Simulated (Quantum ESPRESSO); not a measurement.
# Ru (P6_3/mmc) in Quantum ESPRESSO: further runs

Aim: see how the results for Ru move with the level of theory and the settings. Levels: PBEint, r2SCAN. Tasks: density of states, band structure.

Everything below comes from runs of Quantum ESPRESSO 7.5. Logs are shortened: lines on timing, memory, paths and dates and some standing lists are left out, and cuts for length are marked.

### 1 The structure

It takes space group P6_3/mmc (No. 194, hexagonal). The conventional cell has a = 2.706 Å, b = 2.706 Å, c = 4.282 Å, α = 90.00°, β = 90.00°, γ = 120.00°. Ru (site symmetry -6m2) has 12 Ru at 2.65 to 2.71 Å as nearest neighbours.

### 2 Density of states, PBEint, spin-orbit coupling, no magnetisation

Contents of pw.in:

```
&CONTROL
  calculation = 'scf'
  prefix = 'pwscf'
  outdir = './tmp'
  pseudo_dir = './pseudo'
  tprnfor = .true.
  tstress = .true.
  disk_io = 'low'
/
&SYSTEM
  space_group = 194
  A = 2.7058
  C = 4.2819
  nat = 1
  ntyp = 1
  ecutwfc = 84
  nbnd = 48
  input_dft = 'XC-000I-000I-060L-062L-000I-000I'
  occupations = 'smearing'
  smearing = 'mv'
  degauss = 0.00734986
  noncolin = .true.
  lspinorb = .true.
/
&ELECTRONS
  conv_thr = 4d-10
  electron_maxstep = 120
  mixing_beta = 0.5
/
ATOMIC_SPECIES
Ru   101.0700 Ru.upf
ATOMIC_POSITIONS crystal_sg
Ru     0.6666666667    0.3333333333    0.7500000000
K_POINTS automatic
9 9 5 0 0 0
```

Contents of nscf.in:

```
&CONTROL
  calculation = 'nscf'
  prefix = 'pwscf'
  outdir = './tmp'
  pseudo_dir = './pseudo'
  disk_io = 'low'
/
&SYSTEM
  space_group = 194
  A = 2.7058
  C = 4.2819
  nat = 1
  ntyp = 1
  ecutwfc = 84
  nbnd = 48
  input_dft = 'XC-000I-000I-060L-062L-000I-000I'
  occupations = 'tetrahedra_opt'
  noncolin = .true.
  lspinorb = .true.
/
&ELECTRONS
  conv_thr = 1d-08
  electron_maxstep = 120
  mixing_beta = 0.5
/
ATOMIC_SPECIES
Ru   101.0700 Ru.upf
ATOMIC_POSITIONS crystal_sg
Ru     0.6666666667    0.3333333333    0.7500000000
K_POINTS automatic
14 14 8 0 0 0
```

Contents of dos.in:

```
&DOS
  prefix = 'pwscf'
  outdir = './tmp'
  fildos = 'dos.dat'
  Emin = 9
  Emax = 34
  DeltaE = 0.05
/
```

Potentials or basis: PseudoDojo 0.4 FR PBE stringent.

Started as:

```bash
$ OMP_NUM_THREADS=1 pw.x -in pw.in > pw.out
$ OMP_NUM_THREADS=1 pw.x -in nscf.in > nscf.out
$ OMP_NUM_THREADS=1 dos.x -in dos.in > dos.out
```

pw.out:

```text
This program is part of the open-source Quantum ESPRESSO suite
     for quantum simulation of materials; please cite
         "P. Giannozzi et al., J. Phys.:Condens. Matter 21 395502 (2009);
         "P. Giannozzi et al., J. Phys.:Condens. Matter 29 465901 (2017);
         "P. Giannozzi et al., J. Chem. Phys. 152 154105 (2020);
     in publications or presentations arising from this work. More details at

     IMPORTANT: XC functional enforced from input :
     Exchange-correlation= XC-000I-000I-060L-062L-000I-000I
                           (   0   0  60  62   0   0   0)
     Any further DFT definition will be discarded
     Please, verify this is what you really want

     G-vector sticks info
     --------------------
     sticks:   dense  smooth     PW     G-vecs:    dense   smooth      PW
     Sum         595     595    187                18953    18953    3091

     Using Slab Decomposition

     bravais-lattice index     =            4
     lattice parameter (alat)  =       5.1132  a.u.
     unit-cell volume          =     183.2125 (a.u.)^3
     number of atoms/cell      =            2
     number of atomic types    =            1
     number of electrons       =        32.00
     number of Kohn-Sham states=           48
     kinetic-energy cutoff     =      84.0000  Ry
     charge density cutoff     =     336.0000  Ry
     scf convergence threshold =      4.0E-10
     mixing beta               =       0.5000
     number of iterations used =            8  plain     mixing
     Exchange-correlation= XC-000I-000I-060L-062L-000I-000I
                           (   0   0  60  62   0   0   0)
     Non magnetic calculation with spin-orbit

     celldm(1)=   5.113221  celldm(2)=   0.000000  celldm(3)=   1.582489
     celldm(4)=   0.000000  celldm(5)=   0.000000  celldm(6)=   0.000000

     crystal axes: (cart. coord. in units of alat)
               a(1) = (   1.000000   0.000000   0.000000 )
               a(2) = (  -0.500000   0.866025   0.000000 )
               a(3) = (   0.000000   0.000000   1.582489 )

     reciprocal axes: (cart. coord. in units 2 pi/alat)
               b(1) = (  1.000000  0.577350 -0.000000 )
               b(2) = (  0.000000  1.154701  0.000000 )
               b(3) = (  0.000000 -0.000000  0.631916 )

     PseudoPot. # 1 for Ru read from file:
     Ru.upf
     Pseudo is Norm-conserving + core correction, Zval = 16.0
     Generated using ONCVPSP code by D. R. Hamann
     Using radial grid of 1584 points, 10 beta functions with:
                l(1) =   0
                l(2) =   0
                l(3) =   1
                l(4) =   1
                l(5) =   1
                l(6) =   1
                l(7) =   2
                l(8) =   2
                l(9) =   2
               l(10) =   2

     atomic species   valence    mass     pseudopotential
     Ru               16.00   101.07000     Ru( 1.00)

     24 Sym. Ops., with inversion, found (12 have fractional translation)

   Cartesian axes

     site n.     atom                  positions (alat units)
         1        Ru     tau(   1) = (   0.5000000   0.2886751   1.1868671  )
         2        Ru     tau(   2) = (   0.0000000   0.5773503   0.3956224  )

     number of k points=    36  Marzari-Vanderbilt smearing, width (Ry)=  0.0073
                       cart. coord. in units 2pi/alat
        k(    1) = (   0.0000000   0.0000000   0.0000000), wk =   0.0024691
        k(    2) = (   0.0000000   0.0000000   0.1263831), wk =   0.0049383
        k(    3) = (   0.0000000   0.0000000   0.2527663), wk =   0.0049383
        k(    4) = (   0.0000000   0.1283001   0.0000000), wk =   0.0148148
        k(    5) = (   0.0000000   0.1283001   0.1263831), wk =   0.0296296
        k(    6) = (   0.0000000   0.1283001   0.2527663), wk =   0.0296296
[... 28 lines left out ...]
        k(   35) = (   0.3333333   0.5773503   0.1263831), wk =   0.0098765
        k(   36) = (   0.3333333   0.5773503   0.2527663), wk =   0.0098765

     Dense  grid:    18953 G-vectors     FFT dimensions: (  30,  30,  48)

     WARNING: libxc functional with ID   60 depends
      on external parameters: check the user_guide of
      QE if you need to modify them or to check their
      default values.

     WARNING: libxc functional with ID   62 depends
      on external parameters: check the user_guide of
      QE if you need to modify them or to check their
      default values.

     Initial potential from superposition of free atoms

     starting charge      31.9984, renormalised to      32.0000
     Starting wfcs are   40 randomized atomic wfcs +    8 random wfcs

     Self-consistent Calculation

     iteration #  1     ecut=    84.00 Ry     beta= 0.50
     Davidson diagonalization with overlap
     ethr =  1.00E-02,  avg # of iterations =  4.4

     Threshold (ethr) on eigenvalues was too large:
     Diagonalizing with lowered threshold

     Davidson diagonalization with overlap
     ethr =  9.78E-04,  avg # of iterations =  1.0

     total energy              =    -403.66502687 Ry
     estimated scf accuracy    <       0.31945807 Ry

     iteration #  2     ecut=    84.00 Ry     beta= 0.50
     Davidson diagonalization with overlap
     ethr =  9.98E-04,  avg # of iterations =  2.0

     total energy              =    -403.73529338 Ry
     estimated scf accuracy    <       0.00751828 Ry

     iteration #  3     ecut=    84.00 Ry     beta= 0.50
     Davidson diagonalization with overlap
     ethr =  2.35E-05,  avg # of iterations =  4.1

     total energy              =    -403.73592231 Ry
     estimated scf accuracy    <       0.00116087 Ry

     iteration #  4     ecut=    84.00 Ry     beta= 0.50
     Davidson diagonalization with overlap
     ethr =  3.63E-06,  avg # of iterations =  2.9

     total energy              =    -403.73599984 Ry
     estimated scf accuracy    <       0.00003307 Ry

     iteration #  5     ecut=    84.00 Ry     beta= 0.50
     Davidson diagonalization with overlap
     ethr =  1.03E-07,  avg # of iterations =  2.4

     total energy              =    -403.73600681 Ry
     estimated scf accuracy    <       0.00000081 Ry

     iteration #  6     ecut=    84.00 Ry     beta= 0.50
     Davidson diagonalization with overlap
     ethr =  2.54E-09,  avg # of iterations =  1.8

     total energy              =    -403.73600684 Ry
     estimated scf accuracy    <       0.00000005 Ry

     iteration #  7     ecut=    84.00 Ry     beta= 0.50
     Davidson diagonalization with overlap
     ethr =  1.59E-10,  avg # of iterations =  2.0

     total energy              =    -403.73600685 Ry
     estimated scf accuracy    <          1.2E-09 Ry

     iteration #  8     ecut=    84.00 Ry     beta= 0.50
     Davidson diagonalization with overlap
     ethr =  3.86E-12,  avg # of iterations =  2.0

     End of self-consistent calculation

          k = 0.0000 0.0000 0.0000 (  2369 PWs)   bands (ev):

   -49.4359 -49.4359 -49.2298 -49.2298 -21.7004 -21.7004 -21.2158 -21.2158
   -18.5444 -18.5444 -17.9386 -17.9386 -17.7558 -17.7558 -17.7104 -17.7104
    15.5617  15.5617  17.3773  17.3773  20.8786  20.8786  21.1379  21.1379
    21.1750  21.1750  21.5368  21.5368  21.8336  21.8336  22.2039  22.2039
    22.3458  22.3458  24.7497  24.7497  24.8387  24.8387  24.9278  24.9278
    33.9291  33.9291  38.6136  38.6136  41.2203  41.2203  41.8307  41.8307

          k = 0.0000 0.0000 0.1264 (  2382 PWs)   bands (ev):

   -49.4165 -49.4165 -49.2498 -49.2498 -21.6498 -21.6498 -21.2579 -21.2579
   -18.4739 -18.4739 -17.9213 -17.9213 -17.7995 -17.7995 -17.7735 -17.7735
    15.9985  15.9985  17.5134  17.5134  20.7162  20.7162  20.8784  20.8784
    21.0227  21.0227  21.3228  21.3228  21.5757  21.5757  22.7543  22.7543
    22.8420  22.8420  23.5482  23.5482  24.7696  24.7696  24.9085  24.9085
    35.6756  35.6756  38.0183  38.0183  40.7515  40.7515  42.5900  42.5900

          k = 0.0000 0.0000 0.2528 (  2400 PWs)   bands (ev):

   -49.3655 -49.3655 -49.3018 -49.3018 -21.5218 -21.5218 -21.3722 -21.3722
   -18.2804 -18.2804 -18.0230 -18.0230 -17.8759 -17.8759 -17.8194 -17.8194
    17.0487  17.0487  17.6737  17.6737  20.6570  20.6570  20.6752  20.6752
    20.8711  20.8711  20.9081  20.9081  21.1054  21.1054  21.5057  21.5057
    23.7212  23.7212  23.7920  23.7920  24.4945  24.4945  24.5862  24.5862
    37.8877  37.8877  38.3670  38.3670  40.0668  40.0668  42.9005  42.9006

          k = 0.0000 0.1283 0.0000 (  2385 PWs)   bands (ev):

   -49.4181 -49.4181 -49.2229 -49.2229 -21.7063 -21.7063 -21.2569 -21.2569
   -18.5445 -18.5445 -17.9935 -17.9935 -17.8274 -17.8274 -17.7364 -17.7364
    16.0088  16.0088  17.7093  17.7093  20.4052  20.4052  21.3575  21.3575
    21.4416  21.4416  21.5978  21.5978  21.8516  21.8516  21.9904  21.9904
    22.1101  22.1101  22.9293  22.9293  24.9986  24.9986  27.4617  27.4617
    33.8568  33.8568  39.3083  39.3083  41.7021  41.7022  42.3434  42.3434

          k = 0.0000 0.1283 0.1264 (  2388 PWs)   bands (ev):

   -49.3997 -49.3997 -49.2418 -49.2418 -21.6603 -21.6603 -21.2968 -21.2968
   -18.4785 -18.4785 -17.9749 -17.9749 -17.8808 -17.8808 -17.7822 -17.7822
    16.4184  16.4184  17.8709  17.8709  20.4285  20.4285  20.9436  20.9436
    21.0043  21.0043  21.1500  21.1500  21.7627  21.7627  22.3748  22.3748
    22.6618  22.6618  22.9544  22.9544  24.9374  24.9374  26.4232  26.4232
    35.6741  35.6741  38.7498  38.7498  41.2246  41.2246  42.5567  42.5568
[... 246 lines left out ...]
   -49.2266 -49.2266 -49.2121 -49.2121 -21.7201 -21.7201 -21.6902 -21.6902
   -18.6012 -18.6012 -18.4205 -18.4205 -18.1839 -18.1839 -18.0107 -18.0107
    18.2132  18.2132  18.6856  18.6856  19.3723  19.3723  19.9617  19.9617
    20.5340  20.5340  21.4279  21.4279  22.4438  22.4438  22.9433  22.9433
    24.7977  24.7977  25.3576  25.3576  29.3775  29.3775  30.3512  30.3512
    34.5135  34.5135  35.6271  35.6271  36.0292  36.0292  37.8278  37.8278

          k = 0.3333 0.5774 0.0000 (  2400 PWs)   bands (ev):

   -49.2132 -49.2132 -49.2132 -49.2132 -21.7038 -21.7038 -21.7017 -21.7017
   -18.4594 -18.4594 -18.4137 -18.4137 -18.2627 -18.2627 -18.1987 -18.1987
    18.0085  18.0085  19.2604  19.2604  19.2801  19.2801  19.8047  19.8047
    20.7135  20.7135  20.8226  20.8226  22.5427  22.5427  24.5820  24.5820
    24.7224  24.7224  25.0975  25.0975  30.6209  30.6209  30.8108  30.8108
    30.8830  30.8830  37.5754  37.5754  39.1351  39.1352  39.3615  39.3615

          k = 0.3333 0.5774 0.1264 (  2376 PWs)   bands (ev):

   -49.2131 -49.2131 -49.2131 -49.2131 -21.7110 -21.7110 -21.7050 -21.7050
   -18.5492 -18.5492 -18.3998 -18.3998 -18.2498 -18.2498 -18.1191 -18.1191
    18.3177  18.3177  19.1192  19.1192  19.1625  19.1625  19.8339  19.8339
    20.7808  20.7808  20.8117  20.8117  22.4308  22.4308  24.1903  24.1903
    24.7230  24.7230  24.7887  24.7887  31.0989  31.0989  31.1790  31.1790
    31.6195  31.6195  36.5609  36.5609  36.9920  36.9920  37.1374  37.1374

          k = 0.3333 0.5774 0.2528 (  2349 PWs)   bands (ev):

   -49.2131 -49.2131 -49.2130 -49.2130 -21.7260 -21.7260 -21.7070 -21.7070
   -18.6303 -18.6303 -18.4060 -18.4060 -18.2291 -18.2291 -18.0257 -18.0257
    18.9094  18.9094  18.9712  18.9712  19.0893  19.0893  19.7290  19.7290
    20.8243  20.8243  20.8911  20.8911  22.2938  22.2938  22.8436  22.8436
    24.8513  24.8513  24.8834  24.8834  31.7935  31.7935  31.9043  31.9043
    33.4292  33.4292  35.1043  35.1043  35.3293  35.3293  35.4230  35.4230

     the Fermi energy is    23.7363 ev

!    total energy              =    -403.73600685 Ry
     estimated scf accuracy    <          1.2E-11 Ry
     smearing contrib. (-TS)   =      -0.00009732 Ry
     internal energy E=F+TS    =    -403.73590954 Ry

     The total energy is F=E-TS. E is the sum of the following terms:
     one-electron contribution =     -64.46164737 Ry
     hartree contribution      =      56.39831470 Ry
     xc contribution           =     -67.68816398 Ry
     ewald contribution        =    -327.98441289 Ry

     convergence has been achieved in   8 iterations

     Forces acting on atoms (cartesian axes, Ry/au):

     atom    1 type  1   force =     0.00000000   -0.00000000    0.00000000
     atom    2 type  1   force =     0.00000000    0.00000000    0.00000000

     Total force =     0.000000     Total SCF correction =     0.000000

     Computing stress (Cartesian axis) and pressure

          total   stress  (Ry/bohr**3)                   (kbar)     P=      -35.90
  -0.00025240  -0.00000000   0.00000000          -37.13       -0.00        0.00
   0.00000000  -0.00025240  -0.00000000            0.00      -37.13       -0.00
   0.00000000   0.00000000  -0.00022734            0.00        0.00      -33.44

=------------------------------------------------------------------------------=
   JOB DONE.
=------------------------------------------------------------------------------=
```

Run time: 6.2 min. Hardware: 1 thread of Arm Neoverse V1, shared host; peak memory 0.46 GiB.

What came out:

```yaml
Free_energy: -5493.1082 eV
Pressure: -3.6 GPa
Band_gap_on_the_k_mesh: none (metal or under the smearing width)
```

States per cell in windows of 1 eV (zero at the Fermi level; states under -8 eV left out):
```
from (eV)  total
     -8.0   0.09
     -7.0   0.53
     -6.0   2.86
     -5.0   2.38
     -4.0   2.30
     -3.0   3.22
     -2.0   2.78
     -1.0   1.77
      0.0   1.87
      1.0   3.17
      2.0   0.54
      3.0   0.51
      4.0   0.46
      5.0   0.42
      6.0   0.43
      7.0   0.41
```

Caveat: the potentials were made for another functional, which shifts forces and pressure.

[end of part 1 of 2]
